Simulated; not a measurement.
# Co2Ge (P6_3/mmc), axial (c/a) deformation path

Computed with DFT PBEsol, scalar-relativistic, plane waves, PAW. The runs took a 420 eV cutoff, a Γ-centred 18×18×12 mesh and Gaussian smearing (0.15 eV). No spin polarisation. A magnetic state may lie lower. Energies are free energies at this smearing, counted from the undisturbed cell; pressure is positive in compression.

The undisturbed cell (relaxed at this level; with this scan's settings it stands at 0.1 GPa; it needn't be the usual structure):

```
Co Ge
1.0
     3.94742    0.00000    0.00000
    -1.97371    3.41856    0.00000
     0.00000    0.00000    4.93151
Co Ge
4 2
Direct
  0.66667 0.33333 0.25000
  0.00000 0.00000 0.50000
  0.00000 0.00000 0.00000
  0.33333 0.66667 0.75000
  0.33333 0.66667 0.25000
  0.66667 0.33333 0.75000
```

At fixed volume and fractional coordinates, lengths along (0.000, 0.000, 1.000) are scaled against those across it; ρ is that ratio over its starting value. The cell is metallic on the mesh throughout.

| ρ | ΔE (meV/atom) | pressure (GPa) |
| --- | --- | --- |
| 0.850 | 217.3 | 5.5 |
| 0.920 | ? | ? |
| 0.960 | 13.1 | -0.3 |
| 1.000 | 0.0 | 0.1 |
| 1.100 | 65.0 | 4.8 |
| 1.200 | 219.7 | 12.7 |

Q: Give the withheld values.

A: ΔE (meV/atom) at ρ = 0.920: 55.6; pressure (GPa) at ρ = 0.920: 0.5.

Cost: 6 runs of about 2.6 core-minutes in all, on Intel Xeon 6975P-C (Granite Rapids) (shared hosts).